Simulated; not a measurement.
Task: a convergence test of the k-point mesh of Li₃Hg, space group Fm-3m, with the program through its Python package. Give the script and its output. Level of theory (first run): PBEsol, PAW, the default cutoff (420 eV here), 2×2×2 k-points, Fermi-Dirac smearing of 0.1 eV. The script varies mesh: (2, 2, 2), (3, 3, 3), (4, 4, 4), (5, 5, 5), (6, 6, 6), (7, 7, 7).

```xyz
4
Lattice="0.0000 3.2805 3.2805 3.2805 0.0000 3.2805 3.2805 3.2805 0.0000" Properties=species:S:1:pos:R:3 pbc="T T T"
Li    1.6402    1.6402    1.6402
Li    4.9207    4.9207    4.9207
Li    3.2805    3.2805    3.2805
Hg    0.0000    0.0000    0.0000
```

`kconv.py`:
```python
"""Convergence of Li3Hg with the k-point mesh."""

import warnings

import dft as az
import numpy as np

warnings.simplefilter("ignore", az.DeckWarning)

vectors = np.array([
    [0.0, 3.2805, 3.2805],
    [3.2805, 0.0, 3.2805],
    [3.2805, 3.2805, 0.0],
])
structure = (
    az.Lattice.of(vectors)
    .atom("Li", (0.25, 0.25, 0.25))
    .atom("Li", (0.75, 0.75, 0.75))
    .atom("Li", (0.5, 0.5, 0.5))
    .atom("Hg", (0.0, 0.0, 0.0))
)

base = (
    structure.calculation()
    .functional(az.Functional.PBESOL)
    .occupations(az.OccupationsMethod.FERMI_DIRAC, width=0.1)
    .scf(tolerance=1e-09)
)

rows = []
for value in [(2, 2, 2), (3, 3, 3), (4, 4, 4), (5, 5, 5), (6, 6, 6), (7, 7, 7)]:
    r = base.kpoints(*value).run(threads=1).report
    rows.append((value, r["free_energy_ev"] / len(r["lattice"]["sites"]), r["n_iterations"], r["n_kpoints"]))

print("        mesh   F/atom (eV)    iterations      k-points")
for row in rows:
    print(f"{str(row[0]):>12s}  {row[1]:12.5f}  {row[2]:12d}  {row[3]:12d}")

# differences from the last row
for row in rows[:-1]:
    shift = 1000 * (row[1] - rows[-1][1])
    print(f"{row[0]}: {shift:+.2f} meV/atom" + ("  (within 5 meV)" if abs(shift) < 5 else ""))
```

```console
$ python kconv.py
        mesh   F/atom (eV)    iterations      k-points
   (2, 2, 2)   -3569.76555             7             3
   (3, 3, 3)   -3569.59852             7             4
   (4, 4, 4)   -3569.54408             8             8
   (5, 5, 5)   -3569.55509             8            10
   (6, 6, 6)   -3569.56304             7            16
   (7, 7, 7)   -3569.55754             8            20
(2, 2, 2): -208.02 meV/atom
(3, 3, 3): -40.99 meV/atom
(4, 4, 4): +13.45 meV/atom
(5, 5, 5): +2.45 meV/atom  (within 5 meV)
(6, 6, 6): -5.50 meV/atom
```

Caveats:
- A row within the bound is followed by one outside it, so the series isn't shown to be converged.
- Spin-orbit coupling, which matters for elements this heavy, is left out.
- Shifts are counted from the finest mesh, which is itself no proven limit.
- Hardware and time: 5.9 s on 1 thread of Arm Neoverse V1, with other jobs on the host, peak memory 0.38 GiB.
